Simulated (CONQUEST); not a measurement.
Crystal: GaN.

```xyz
4
Lattice="3.1869 0.0000 0.0000 0.0000 3.1869 0.0000 0.0000 0.0000 4.5070" Properties=species:S:1:pos:R:3 pbc="T T T"
Ga    0.0000    0.0000    0.0000
Ga    1.5935    1.5935    2.2535
N     0.0000    1.5935    3.3803
N     1.5935    0.0000    1.1268
```

The cell is a database's computed one.

Base run:

* Program: CONQUEST 1.3
* Functional: PBE
* Potentials or basis: PseudoDojo NC PBE, DZP, grid cutoff 150 Ha
* k mesh: 8 × 8 × 6
* Occupations: fermi-dirac, width 0.05 eV
* Spin: no spin polarisation

Its results: band gap on the k mesh 1.84 eV; pressure 8.7 GPa.

Q: The run is repeated on the same cell with these changes: potentials or basis from PseudoDojo NC PBE, DZP, grid cutoff 150 Ha to PseudoDojo NC PBE, SZ, grid cutoff 150 Ha. What comes out?

A: Band gap on the k mesh 1.86 eV; pressure 15.6 GPa.

Caveats: the basis of atomic orbitals isn't converged, which shifts pressures, moduli and gaps; the run breaks the cell's symmetry a little; the atomic basis is small (some runs); so large a pressure means that the cell lies far from this level's equilibrium, or that cutoff or potentials fall short (some runs).

A k mesh can miss the band edges.

Time and hardware: of two timed runs behind this (PBE single point), the shorter took 50 s of wall time and the longer 4.4 min, on one thread of Intel Xeon Platinum 8259CL (Skylake/Cascade Lake). Launch command: `OMP_NUM_THREADS=1 Conquest`. The hosts were shared, so the times are rough.
